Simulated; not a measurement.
InBi, 4 atoms in the cell. Symmetry: P4/nmm, No. 129, tetragonal system. Conventional cell: a = 4.959 Å, b = 4.959 Å, c = 4.840 Å, α = 90.00°, β = 90.00°, γ = 90.00°. Bi (site symmetry 4mm) has 4 In at 3.12 Å as nearest neighbours. In (site symmetry -4m2) is surrounded by 4 Bi at 3.12 Å and 4 In at 3.51 Å. 

* Program: an electronic-structure code
* Task: single point
* Functional: PBE
* Potentials or basis: built-in PAW
* Cutoff: 420 eV (not typed: the program's choice for these potentials)
* k mesh: 6 × 6 × 6
* Occupations: gaussian, width 0.027 eV
* Spin: no spin polarisation

Potentials or basis: built-in PAW.

The run is started by

```bash
$ dft run input.yaml --threads 2 --pin off --max-ram 5632MiB --backend cpu --events-out ev --progress --plain --runs-dir out
```

Hardware: 2 threads of Intel(R) Xeon(R) 6975P-C (Granite Rapids) (shared host).

Task: How long does it take, and how much memory?

Result: Wall time 2.8 s on 2 threads of Intel(R) Xeon(R) 6975P-C (Granite Rapids), on a shared host, peak memory 0.5 GiB. Counts: scf iterations 7, plane waves 2325, k points 40, bands 34.
